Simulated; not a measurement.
# HfS2: one candidate of a structure search

Where does this trial cell of HfS2 go when cell and atoms are let free?

Computed with an electronic-structure code (DFT PBE, scalar-relativistic, plane waves, PAW, unless a step's input says otherwise).

**Experimental background.**

HfS₂, 1T phase (P-3m1): measured values for comparison with calculation

The lattice constants are a = 3.63 Å and c = 5.86 Å for the bulk crystal, quoted from earlier experiment [1, 2]. They suit a check of the relaxed one-layer cell, where c mainly tests the treatment of interlayer dispersion forces.

For the fundamental gap, which is indirect, the quoted experimental values are 1.96, 1.87 and 1.80 eV [1, 2]. This spread of 0.16 eV limits how finely a computed gap can be judged.

The absorption edge of bulk-like flakes moves by −5.13 meV/kbar under hydrostatic pressure at room temperature [1, 2]. The edge was found by extrapolating the squared absorption to zero, and the slope comes from a linear fit. With the help of calculations, the edge is attributed to the direct transition at Γ [1, 2]. The coefficient should therefore be set beside the computed shift of that transition, not that of the indirect gap.

Raman scattering on bulk crystals grown by vapour transport gives linear pressure coefficients of 2.14 cm⁻¹/GPa for the Eg mode, below the first pressure-driven transition, and 4.36 cm⁻¹/GPa for A1g, both at room temperature [3]. Calculated slopes are best taken from 1T cells relaxed at each pressure.

A refractive index of about 2.5 across the measured visible range was derived from the reflectance of a thick flake [4]. It is a single rough value for the whole range, and the reflectance of about 5.6% quoted with it does not match such an index, so it should not be used to judge a calculation.

Sources

[1] "Stress-Tuned Optical Transitions in Layered 1T-MX2 (M= Hf, Zr, Sn; X= S, Se) Crystals" (2022, arXiv:2210.12074)
[2] "Stress-Tuned Optical Transitions in Layered 1T-MX2 (M=Hf, Zr, Sn; X=S, Se) Crystals" (2022, doi:10.3390/nano12193433)
[3] "Pressure-driven phase transitions in bulk HfS$_2$" (2021, arXiv:2110.10991)
[4] "Strain-engineered inverse charge-funnelling in layered semiconductors" (2018, arXiv:1801.09434)

Compared below:

From “Stress-Tuned Optical Transitions in Layered 1T-MX2 (M=Hf, Zr, Sn; X=S, Se) Crystals”, 2022, pmc:9565717, for a bulk crystal of HfS2: lattice constant a 3.63 Å; lattice constant c 5.86 Å.

The results are compared with them further down.

**1. The starting structure**

The structure is trigonal, space group P-3m1 (No. 164). The conventional cell has a = 3.640 Å, b = 3.640 Å, c = 6.056 Å, α = 90.00°, β = 90.00°, γ = 120.00°. Hf (site symmetry -3m) is surrounded by 6 S at 2.54 Å. S (site symmetry 3m) is surrounded by 3 Hf at 2.54 Å.

Coordinates:

```
CELL_PARAMETERS angstrom
3.63966 0.00000 0.00000
-1.81983 3.15204 0.00000
0.00000 0.00000 6.05556
ATOMIC_POSITIONS crystal
Hf 0.00000 0.00000 0.00000
S 0.66667 0.33333 0.76395
S 0.33333 0.66667 0.23605
```

The start is a polymorph listed in a database, not an invented cell.

**2. The guess as it stands, on a coarse mesh**

input.yaml

```yaml
crystal:
  lattice:
    - [3.63966419, 0.0, 0.0]
    - [-1.81983209, 3.15204165, 0.0]
    - [0.0, 0.0, 6.0555625]
  atoms:
    - { symbol: Hf, position: [0.0, 0.0, 0.0] }
    - { symbol: S, position: [0.66666667, 0.33333333, 0.76395208] }
    - { symbol: S, position: [0.33333333, 0.66666667, 0.23604792] }
basis:
  ecutwfc: 420
kpoints:
  mp_grid: { grid: [6, 6, 4] }
hamiltonian:
  xc: pbe
scf:
  occupations: { method: gaussian, width: 0.1 }
  lower_state_search: "off"
output:
  forces: true
  stress: true
  eigenvalues: true
```

Launch:

```bash
dft run input.yaml --threads 1 --pin off --max-ram 2560MiB --backend cpu --events-out ev --progress --plain --runs-dir out
```

Standard output (excerpt; [...] marks lines left out):

```text
[...]
SCF converged after 7 iterations
Free energy (F): -17530.178339 eV
[...]
E sigma→0 (E₀):  -17530.178339 eV
Fermi energy:    8.994275 eV
[...]
--- Forces (eV/Å), atoms counted from 1 ---
  atom   1  Hf    -0.00000000    -0.00000000    -0.00000000
  atom   2  S      0.00000000     0.00000000    -0.20941612
  atom   3  S      0.00000000    -0.00000000     0.20941612
[...]
--- Stress (GPa, compression-positive) ---
        1.694977       0.000000      -0.000000
        0.000000       1.694977      -0.000000
       -0.000000       0.000000       2.373345
  P = ⅓ Tr σ = 1.9211 GPa (19.211 kbar)
--- Band table (eV; the first three rows and the last of 24) ---
  k-point 0: bands = ["-53.5294", "-22.2194", "-22.1035", "-22.1035", "-4.5828", "-3.6544", "-3.4872", "-3.4679", "-3.4679", "-3.4606", "-3.4606", "-3.4453", "-2.7379", "3.8729", "5.6572", "5.6572", "8.3648", "8.3886", "8.3886", "10.4379", "10.4379", "11.1215", "13.9377"]
[...]
```

It took 8.5 s on 1 thread of Intel Xeon at 2.50GHz (Skylake/Cascade Lake), shared host; peak memory 0.35 GiB.

Read-out: pressure 1.9 GPa, largest force 0.21 eV/Å, gap on this mesh 1.21 eV. The relaxation goes to the converged mesh at once.

**3. Full relaxation**

input.yaml: that of step 2 with these lines changed.

```diff
@@ -12,3 +12,3 @@
 kpoints:
-  mp_grid: { grid: [6, 6, 4] }
+  mp_grid: { grid: [12, 12, 6] }
 hamiltonian:
@@ -16,4 +16,3 @@
 scf:
-  occupations: { method: gaussian, width: 0.1 }
-  lower_state_search: "off"
+  occupations: { method: gaussian, width: 0.02 }
 output:
@@ -22 +21,6 @@
   eigenvalues: true
+relax:
+  adjacent_minimum: "off"
+  f_tol: 0.01
+  max_steps: 80
+  cell: { stress_tol: 0.05 }
```

Launch:

```bash
dft run input.yaml --threads 1 --pin off --max-ram 2560MiB --backend cpu --events-out ev --progress --plain --runs-dir out
```

Standard output:

```text
Warning: RAYON_NUM_THREADS=1 ignored (pool sized by the plan → 1); use --threads N
Engine: dft, x86_64-unknown-linux-gnu
Pseudopotentials: kind: paw
Pseudopotential: Hf, paw, valence charge 26, recommended cutoff 420 eV (normal), Hf.paw
Pseudopotential: S, paw, valence charge 6, recommended cutoff 420 eV (normal), S.paw
Functional definition: PBE
  parameter kappa = 0.804
  parameter beta = 0.06672455060314922
  exchange = pbe_x(kappa = kappa, mu = beta*pi^2/3)
  correlation = pbe_c(beta = beta)
Crystal: 3 atoms, lattice volume = 69.472 Å³
Basis set: ecut = 420 eV, 1317 PW (Γ), exchange–correlation on 50×50×90 points (8 copies of the dense FFT grid, shifted against one another)
Bands: 23, of which v1, the nominal top of the filled ones, is band 19 counted from 1 (18 counted from 0)
Symmetry: 12 space group operations
Space group: P-3m1 (ITA 164), of the structure as read, at distance tolerance 4.1e-5 Å
k-points: 100 of 864
Non-local potential: Hf, projectors of the file, l = 0: 3, l = 1: 2, l = 2: 2, l = 3: 3
Non-local potential: S, projectors of the file, l = 0: 2, l = 1: 2, l = 2: 2
PAW form: soft (Blöchl's): semilocal exchange-correlation on the pseudo side does not see the compensation charge
PAW one-centre angular grid: Hf, 590 points (default); XC on 64 Gauss nodes
PAW one-centre angular grid: S, 110 points (default); XC on 64 Gauss nodes
Initial density: superposition of atomic densities (neutral atoms: chi_scale 0, normalization atom), corrected by the library's trained network
Initial wavefunctions: pseudopotential atomic-orbital guess
Functional: x = pbe(κ = 0.804, μ = 0.2195149727645171), c = pbe(β = 0.06672455060314922)
SCF iter   1: F=—  HF=-17530.188875 eV  |F-HF|=—  |Δ(HF+E_count)|=         —  Δρ=1.38e-3  dr2=6.80e-4  ethr=1.77e-3  ⟨swp⟩=6.0  Hψ=9917  notcnv=0
preconditioner: auto → Resta (q_TF=auto, 2.467 Å⁻¹)  ε∞=5.3  [insulator: Δε(μ)=1.183 eV  Ē_g=11.727 eV  σ=0.020 eV  W_gap=1.00  n_scr=22 (ndim 8)  ℏωp=24.4 eV  f_vac=0.109  D(μ)=0.00/eV (n_scr^D=0)  ε∞_Penn≈5.3]
SCF iter   2: F=—  HF=-17530.188330 eV  |F-HF|=—  |Δ(HF+E_count)|=   5.44e-4  Δρ=8.15e-4  dr2=2.62e-4  ethr=1.79e-6  ⟨swp⟩=2.8  Hψ=5219  notcnv=0
SCF iter   3: F=—  HF=-17530.188689 eV  |F-HF|=—  |Δ(HF+E_count)|=   3.58e-4  Δρ=1.60e-4  dr2=4.06e-5  ethr=6.90e-7  ⟨swp⟩=2.0  Hψ=3974  notcnv=0
SCF iter   4: F=—  HF=-17530.188639 eV  |F-HF|=—  |Δ(HF+E_count)|=   5.00e-5  Δρ=1.04e-4  dr2=1.99e-5  ethr=1.07e-7  ⟨swp⟩=2.0  Hψ=3630  notcnv=0
SCF iter   5: F=—  HF=-17530.188646 eV  |F-HF|=—  |Δ(HF+E_count)|=   7.04e-6  Δρ=8.82e-5  dr2=1.08e-5  ethr=5.22e-8  ⟨swp⟩=2.0  Hψ=3616  notcnv=0
SCF iter   6: F=—  HF=-17530.188646 eV  |F-HF|=—  |Δ(HF+E_count)|=   5.08e-8  Δρ=2.33e-5  dr2=6.43e-7  ethr=2.84e-8  ⟨swp⟩=2.0  Hψ=3701  notcnv=0
SCF iter   7: F=-17530.188646 eV  HF=-17530.188646 eV  |F-HF|=4.27e-9  |Δ(HF+E_count)|=   6.94e-7  Δρ=7.67e-6  dr2=8.63e-8  ethr=2.63e-10  ⟨swp⟩=3.0  Hψ=10356  notcnv=0
SCF 1 converged in 7 iterations: F = -17530.188646 eV  dr2 = 8.63e-8
relax step   1: F+E_penalty+E_count = -17530.18864641 eV  Δ(F+E_penalty+E_count) = +0.000e0 eV  max|allowed force component| = 2.181e-1 eV/Å  Δτ_max = 0.0000 Å  P = +1.845 GPa  Ω = 69.472 Å³  (7 SCF iters, dr2 threshold 1.00e-7 eV, accepted)
Crystal: 3 atoms, lattice volume = 71.956 Å³
Basis set: ecut = 420 eV, 1365 PW (Γ), exchange–correlation on 50×50×90 points (8 copies of the dense FFT grid, shifted against one another)
Initial density: handed on by an earlier stage of this run
Initial wavefunctions: those handed on with the density
iter 1 solved again at ethr=6.14e-5 eV; its pass at ethr=3.10e-3 eV (dr2=2.33e-2 eV) is discarded
SCF iter   1: F=—  HF=-17530.204866 eV  |F-HF|=—  |Δ(HF+E_count)|=         —  Δρ=2.84e-3  dr2=2.31e-2  ethr=6.14e-5  ⟨swp⟩=1.6  Hψ=13407  notcnv=0
preconditioner: auto → Resta (q_TF=auto, 2.453 Å⁻¹)  ε∞=5.2  [insulator: Δε(μ)=1.221 eV  Ē_g=11.668 eV  σ=0.020 eV  W_gap=1.00  n_scr=22 (ndim 8)  ℏωp=24.0 eV  f_vac=0.134  D(μ)=0.00/eV (n_scr^D=0)  ε∞_Penn≈5.2]
SCF iter   2: F=—  HF=-17530.200467 eV  |F-HF|=—  |Δ(HF+E_count)|=   4.40e-3  Δρ=1.25e-3  dr2=2.99e-3  ethr=6.09e-5  ⟨swp⟩=2.0  Hψ=3247  notcnv=0
SCF iter   3: F=—  HF=-17530.199845 eV  |F-HF|=—  |Δ(HF+E_count)|=   6.22e-4  Δρ=5.02e-4  dr2=5.01e-4  ethr=7.88e-6  ⟨swp⟩=2.0  Hψ=3768  notcnv=0
SCF iter   4: F=—  HF=-17530.199723 eV  |F-HF|=—  |Δ(HF+E_count)|=   1.22e-4  Δρ=2.93e-4  dr2=1.06e-4  ethr=1.32e-6  ⟨swp⟩=2.0  Hψ=3999  notcnv=0
SCF iter   5: F=—  HF=-17530.199689 eV  |F-HF|=—  |Δ(HF+E_count)|=   3.35e-5  Δρ=1.16e-4  dr2=1.26e-5  ethr=2.78e-7  ⟨swp⟩=2.0  Hψ=3799  notcnv=0
SCF iter   6: F=—  HF=-17530.199708 eV  |F-HF|=—  |Δ(HF+E_count)|=   1.85e-5  Δρ=2.75e-5  dr2=6.55e-7  ethr=3.33e-8  ⟨swp⟩=2.1  Hψ=3800  notcnv=0
SCF iter   7: F=-17530.199709 eV  HF=-17530.199709 eV  |F-HF|=3.67e-8  |Δ(HF+E_count)|=   1.27e-6  Δρ=5.89e-6  dr2=4.32e-8  ethr=7.89e-10  ⟨swp⟩=6.3  Hψ=10292  notcnv=0
SCF 2 converged in 7 iterations: F = -17530.199709 eV  dr2 = 4.32e-8
relax step   2: F+E_penalty+E_count = -17530.19970886 eV  Δ(F+E_penalty+E_count) = -1.106e-2 eV  max|allowed force component| = 1.831e-1 eV/Å  Δτ_max = 0.0087 Å  P = -0.717 GPa  Ω = 71.956 Å³  energy of the carried Pulay correction = -3.401e-4 eV  (7 SCF iters, dr2 threshold 3.00e-7 eV, accepted)
Crystal: 3 atoms, lattice volume = 73.557 Å³
Basis set: ecut = 420 eV, 1425 PW (Γ), exchange–correlation on 50×50×90 points (8 copies of the dense FFT grid, shifted against one another)
iter 1 solved again at ethr=1.95e-5 eV; its pass at ethr=3.10e-3 eV (dr2=7.39e-3 eV) is discarded
SCF iter   1: F=—  HF=-17530.207397 eV  |F-HF|=—  |Δ(HF+E_count)|=         —  Δρ=2.07e-3  dr2=7.24e-3  ethr=1.95e-5  ⟨swp⟩=1.5  Hψ=13581  notcnv=0
preconditioner: auto → Resta (q_TF=auto, 2.444 Å⁻¹)  ε∞=5.1  [insulator: Δε(μ)=1.271 eV  Ē_g=11.673 eV  σ=0.020 eV  W_gap=1.00  n_scr=22 (ndim 8)  ℏωp=23.7 eV  f_vac=0.159  D(μ)=0.00/eV (n_scr^D=0)  ε∞_Penn≈5.1]
SCF iter   2: F=—  HF=-17530.205979 eV  |F-HF|=—  |Δ(HF+E_count)|=   1.42e-3  Δρ=1.07e-3  dr2=1.52e-3  ethr=1.91e-5  ⟨swp⟩=2.0  Hψ=3204  notcnv=0
SCF iter   3: F=—  HF=-17530.205654 eV  |F-HF|=—  |Δ(HF+E_count)|=   3.26e-4  Δρ=3.01e-4  dr2=1.94e-4  ethr=3.99e-6  ⟨swp⟩=2.0  Hψ=2966  notcnv=0
SCF iter   4: F=—  HF=-17530.205674 eV  |F-HF|=—  |Δ(HF+E_count)|=   2.06e-5  Δρ=1.54e-4  dr2=2.81e-5  ethr=5.11e-7  ⟨swp⟩=2.0  Hψ=3774  notcnv=0
SCF iter   5: F=—  HF=-17530.205668 eV  |F-HF|=—  |Δ(HF+E_count)|=   6.89e-6  Δρ=8.33e-5  dr2=8.21e-6  ethr=7.41e-8  ⟨swp⟩=2.1  Hψ=4057  notcnv=0
SCF iter   6: F=—  HF=-17530.205675 eV  |F-HF|=—  |Δ(HF+E_count)|=   7.75e-6  Δρ=3.11e-5  dr2=8.21e-7  ethr=2.16e-8  ⟨swp⟩=2.7  Hψ=3802  notcnv=0
SCF iter   7: F=-17530.205677 eV  HF=-17530.205677 eV  |F-HF|=5.07e-8  |Δ(HF+E_count)|=   1.53e-6  Δρ=4.82e-6  dr2=1.81e-8  ethr=7.89e-10  ⟨swp⟩=6.3  Hψ=11083  notcnv=0
the search or the solves at the SCF's close seem to have found levels that the self-consistency loop had missed (the run counts 1). By its estimate they hold under 1e-12 electrons; where the run keeps them, the occupations were computed again with them
SCF 3 converged in 7 iterations: F = -17530.205677 eV  dr2 = 1.81e-8
relax step   3: F+E_penalty+E_count = -17530.20567687 eV  Δ(F+E_penalty+E_count) = -5.968e-3 eV  max|allowed force component| = 3.191e-3 eV/Å  Δτ_max = 0.0422 Å  P = -0.222 GPa  Ω = 73.557 Å³  energy of the carried Pulay correction = -5.532e-4 eV  (7 SCF iters, dr2 threshold 3.00e-7 eV, accepted)
[... from here on, the SCF cycles and remarks between the steps are left out ...]
relax step   4: F+E_penalty+E_count = -17530.20929864 eV  Δ(F+E_penalty+E_count) = -3.622e-3 eV  max|allowed force component| = 5.496e-2 eV/Å  Δτ_max = 0.0297 Å  P = +0.323 GPa  Ω = 74.719 Å³  energy of the carried Pulay correction = -7.047e-4 eV  (6 SCF iters, dr2 threshold 3.00e-7 eV, accepted)
relax step   5: F+E_penalty+E_count = -17530.21047847 eV  Δ(F+E_penalty+E_count) = -1.180e-3 eV  max|allowed force component| = 3.194e-2 eV/Å  Δτ_max = 0.0200 Å  P = +0.223 GPa  Ω = 75.933 Å³  energy of the carried Pulay correction = -8.606e-4 eV  (7 SCF iters, dr2 threshold 3.00e-7 eV, accepted)
relax step   6: F+E_penalty+E_count = -17530.21076739 eV  Δ(F+E_penalty+E_count) = -2.889e-4 eV  max|allowed force component| = 4.448e-4 eV/Å  Δτ_max = 0.0100 Å  P = +0.011 GPa  Ω = 76.700 Å³  energy of the carried Pulay correction = -9.576e-4 eV  (6 SCF iters, dr2 threshold 2.02e-7 eV, accepted)
relax step   7: F+E_penalty+E_count = -17530.21076716 eV  Δ(F+E_penalty+E_count) = +2.299e-7 eV  max|allowed force component| = 2.194e-3 eV/Å  Δτ_max = 0.0082 Å  P = +0.004 GPa  Ω = 77.174 Å³  energy of the carried Pulay correction = -1.017e-3 eV  (9 SCF iters, accepted)
relax step   8: F+E_penalty+E_count = -17530.21262253 eV  Δ(F+E_penalty+E_count) = -1.855e-3 eV  max|allowed force component| = 1.294e-3 eV/Å  Δτ_max = 0.0000 Å  P = +0.028 GPa  Ω = 77.174 Å³  stress off target by 7.86e-2 GPa  SCF on the basis re-selected at this cell (its energy is not comparable with the rows above)  (6 SCF iters)
relax step   9: F+E_penalty+E_count = -17530.21281282 eV  Δ(F+E_penalty+E_count) = -1.903e-4 eV  max|allowed force component| = 2.344e-3 eV/Å  Δτ_max = 0.0160 Å  P = +0.027 GPa  Ω = 78.124 Å³  energy of the carried Pulay correction = -1.180e-4 eV  (7 SCF iters, dr2 threshold 1.55e-8 eV, accepted)
relax step  10: F+E_penalty+E_count = -17530.21280644 eV  Δ(F+E_penalty+E_count) = +6.380e-6 eV  max|allowed force component| = 3.228e-3 eV/Å  Δτ_max = 0.0136 Å  P = +0.019 GPa  Ω = 78.954 Å³  energy of the carried Pulay correction = -2.259e-4 eV  (9 SCF iters, accepted)
relax step  11: F+E_penalty+E_count = -17530.21278307 eV  Δ(F+E_penalty+E_count) = +2.337e-5 eV  max|allowed force component| = 9.390e-4 eV/Å  Δτ_max = 0.0033 Å  P = +0.001 GPa  Ω = 79.179 Å³  energy of the carried Pulay correction = -2.559e-4 eV  (8 SCF iters, accepted)
Basis set: ecut = 420 eV, 1511 PW (Γ), exchange–correlation on 50×50×96 points (8 copies of the dense FFT grid, shifted against one another)
iter 1 solved again at ethr=3.03e-7 eV; its pass at ethr=3.10e-3 eV (dr2=1.15e-4 eV) is discarded
SCF iter   1: F=—  HF=-17530.212959 eV  |F-HF|=—  |Δ(HF+E_count)|=         —  Δρ=2.54e-5  dr2=6.64e-8  ethr=3.03e-7  ⟨swp⟩=3.9  Hψ=16697  notcnv=0
eigensolver tolerance schedule: the retry pair's looser diagonalisation over-reported the residual by 1730.61 of it (diagonalisation noise at 0.20 of the residual, at the tolerance the schedule requests for it); recorded, not acted on — ethr = c·dr2/N_el stays at c = 1.0e-1
preconditioner: auto → Resta (q_TF=auto, 2.414 Å⁻¹)  ε∞=4.8  [insulator: Δε(μ)=1.251 eV  Ē_g=11.678 eV  σ=0.020 eV  W_gap=1.00  n_scr=22 (ndim 8)  ℏωp=22.9 eV  f_vac=0.219  D(μ)=0.00/eV (n_scr^D=0)  ε∞_Penn≈4.8]
SCF iter   2: F=—  HF=-17530.213041 eV  |F-HF|=—  |Δ(HF+E_count)|=   8.19e-5  Δρ=1.60e-5  dr2=9.30e-8  ethr=1.75e-10  ⟨swp⟩=3.0  Hψ=5441  notcnv=0
SCF iter   3: F=—  HF=-17530.213041 eV  |F-HF|=—  |Δ(HF+E_count)|=   5.68e-8  Δρ=8.85e-6  dr2=1.34e-8  ethr=1.75e-10  ⟨swp⟩=2.0  Hψ=3979  notcnv=0
SCF iter   4: F=—  HF=-17530.213041 eV  |F-HF|=—  |Δ(HF+E_count)|=   5.12e-8  Δρ=2.17e-6  dr2=8.82e-10  ethr=3.52e-11  ⟨swp⟩=2.1  Hψ=3750  notcnv=0
SCF iter   5: F=—  HF=-17530.213041 eV  |F-HF|=—  |Δ(HF+E_count)|=   2.92e-9  Δρ=3.35e-7  dr2=2.00e-11  ethr=1.00e-12  ⟨swp⟩=5.4  Hψ=14320  notcnv=0
SCF iter   6: F=-17530.213041 eV  HF=-17530.213041 eV  |F-HF|=3.64e-12  |Δ(HF+E_count)|=  7.28e-11  Δρ=7.98e-8  dr2=3.08e-12  ethr=1.00e-12  ⟨swp⟩=6.0  Hψ=10478  notcnv=0
SCF 12 converged in 6 iterations: F = -17530.213041 eV  dr2 = 3.08e-12
relax step  12: F+E_penalty+E_count = -17530.21304119 eV  Δ(F+E_penalty+E_count) = -2.581e-4 eV  max|allowed force component| = 1.054e-3 eV/Å  Δτ_max = 0.0000 Å  P = -0.000 GPa  Ω = 79.179 Å³  stress off target by 4.07e-3 GPa  SCF on the basis re-selected at this cell (its energy is not comparable with the rows above)  (6 SCF iters)
basis re-selected at this cell: Δ(F+E_penalty+E_count) = -2.581e-4 eV, ΔP = -0.002 GPa vs the last step (what re-selecting the basis moved, of the pressure what is left beyond the Pulay correction that the steps carried, after the strain that the cell walked since its last selection, with what the two solves' SCF thresholds leave and, on support functions, any second-order correction that the steps lacked; it is no measure of the basis error at this ecutwfc). The dense FFT grid was sized anew with the basis: this SCF ran on 25×25×48 points, the steps before it on 25×25×45, so part of this shift can come from that change (see relax.cell in the input reference). This SCF's stress stands 4.07e-3 GPa from its target on what of the cell is left free (relax.cell.stress_tol is 5.00e-2 GPa) and its largest allowed force component is 1.05e-3 eV/Å (relax.f_tol is 1.00e-2 eV/Å): within both
SCF converged after 6 iterations
Free energy (F): -17530.213041 eV
Harris-Foulkes:  -17530.213041 eV  (|F-HF|=3.64e-12)
Internal energy: -17530.213041 eV  (E = F + TS)
E sigma→0 (E₀):  -17530.213041 eV
Fermi energy:    7.190937 eV
--- Per-component energies (eV) ---
  E_band       = -298.857183
  E_kinetic    = 633.020957
  E_local      = -9593.412456  (includes V_loc(G=0)·N_el)
  E_nonlocal   = -1187.007689
  E_hartree    = 4436.497169
  E_xc         = -493.574693
  E_vxc        = -440.056577  (∫ρ·V_xc dr)
  E_paw        = -8127.195225  (= ΣΔE_a)
  E_vpaw       = 1415.604436  (= ΣTr[D̂ρ^β])
  E_aug_tail   = 0.000002  (compensation charges beyond the density's cutoff)
  E_ewald      = -3198.541107
  E_smearing   = -0.000000  (= −TS)
  E_closure    = 0.000000  (closes the sum)
  Σ components = -17530.213041   (vs F -17530.213041, Δ=0.00e0)
--- Forces (eV/Å), atoms counted from 1 ---
  atom   1  Hf     0.00000000    -0.00000000     0.00000000
  atom   2  S     -0.00000000     0.00000000     0.00105421
  atom   3  S      0.00000000    -0.00000000    -0.00105421
  max |Σ_I F_I| component: 1.85e-17 eV/Å
--- Stress (GPa, compression-positive) ---
        0.001707      -0.000000       0.000000
       -0.000000       0.001707      -0.000000
        0.000000      -0.000000      -0.004067
  P = ⅓ Tr σ = -0.0002 GPa (-0.002 kbar)
--- Band table (eV; the first three rows and the last of 100) ---
  k-point 0: bands = ["-55.3875", "-24.0600", "-23.9531", "-23.9531", "-6.2311", "-5.5021", "-5.3494", "-5.3281", "-5.3281", "-5.3219", "-5.3219", "-5.3089", "-4.6287", "2.4034", "3.9587", "3.9587", "6.0911", "6.5655", "6.5655", "8.6351", "8.6351", "9.2740", "11.7801"]
  k-point 1: bands = ["-55.3875", "-24.0600", "-23.9531", "-23.9531", "-6.2228", "-5.5043", "-5.3494", "-5.3281", "-5.3281", "-5.3219", "-5.3219", "-5.3089", "-4.6421", "2.4755", "3.9598", "3.9598", "5.9126", "6.5613", "6.5613", "8.6336", "8.6336", "9.3427", "12.0166"]
  k-point 2: bands = ["-55.3875", "-24.0600", "-23.9531", "-23.9531", "-6.2056", "-5.5091", "-5.3494", "-5.3281", "-5.3281", "-5.3219", "-5.3219", "-5.3089", "-4.6690", "2.6350", "3.9621", "3.9621", "5.5675", "6.5528", "6.5528", "8.6308", "8.6308", "9.4458", "12.2773"]
  k-point 99: bands = ["-55.3809", "-24.0779", "-24.0779", "-24.0203", "-5.4029", "-5.4029", "-5.3386", "-5.3333", "-5.3295", "-5.3295", "-5.3125", "-4.7046", "-4.7046", "2.8992", "3.1664", "3.1664", "4.7608", "4.7842", "4.7842", "9.3708", "10.1101", "10.1101", "12.6061"]
--- Relaxed structure (10 steps of the walk, 10 accepted, 2 SCFs on fresh bases) ---
  F+E_penalty+E_count = -17530.21304119 eV   max|allowed force component| = 1.054e-3 eV/Å   (the final SCF, on the basis selected at the relaxed cell)
  cell:  # Å, volume = 79.1786 Å³
    - [3.651409366454374, -2.896066894415012e-9, 1.448964500665048e-26]
    - [-1.8257046807191197, 3.162213272413964, -2.897931315363564e-26]
    - [2.4107431824390212e-26, -4.175536553019963e-26, 6.8573447142609005]
  atoms:
    - { symbol: Hf, position: [-6.497766764302678e-35, -1.7630193310528053e-34, 2.387231403601782e-20] }
    - { symbol: S, position: [0.6666666666666669, 0.33333333333333337, 0.7890123664731271] }
    - { symbol: S, position: [0.3333333333333334, 0.6666666666666667, 0.21098763352687297] }
```

Wall time 6.1 min (1 thread of Intel Xeon at 2.50GHz (Skylake/Cascade Lake), shared host); peak memory 0.48 GiB.

Step by step:

| step | E - E(step 1) (eV/cell) | largest force component (eV/Å) | pressure (GPa) | volume (Å³) |
| --- | --- | --- | --- | --- |
| 1 | 0.0000 | 0.2181 | 1.85 | 69.47 |
| 2 | -0.0111 | 0.1831 | -0.72 | 71.96 |
| 3 | -0.0170 | 0.0032 | -0.22 | 73.56 |
| 4 | -0.0207 | 0.0550 | 0.32 | 74.72 |
| 5 | -0.0218 | 0.0319 | 0.22 | 75.93 |
| 6 | -0.0221 | 0.0004 | 0.01 | 76.70 |
| 7 | -0.0221 | 0.0022 | 0.00 | 77.17 |
| 8 | -0.0240 | 0.0013 | 0.03 | 77.17 |
| 9 | -0.0242 | 0.0023 | 0.03 | 78.12 |
| 10 | -0.0242 | 0.0032 | 0.02 | 78.95 |
| 11 | -0.0241 | 0.0009 | 0.00 | 79.18 |
| 12 | -0.0244 | 0.0011 | 0.00 | 79.18 |

Step 1 is the start. Steps 8, 12 each repeat the geometry before them on a plane-wave basis chosen anew, so the energy can jump there without any move.

|  | before | after | change |
| --- | --- | --- | --- |
| a (Å) | 3.640 | 3.651 | +0.3 % |
| b (Å) | 3.640 | 3.651 | +0.3 % |
| c (Å) | 6.056 | 6.857 | +13.2 % |
| volume (Å³/atom) | 23.16 | 26.39 | +14.0 % |
| shortest distance (Å) | 2.541 | 2.557 | +0.6 % |
| space group (0.01 Å) | P-3m1 | P-3m1 | same |

The end holds layers, chains or molecules that no bond joins, and this functional has no dispersion term, so the space between them comes out too large.

Forces and stress were held to the start's 12 operations: a distortion of lower symmetry was not tested.

(Part 1 of 2 ends here.)
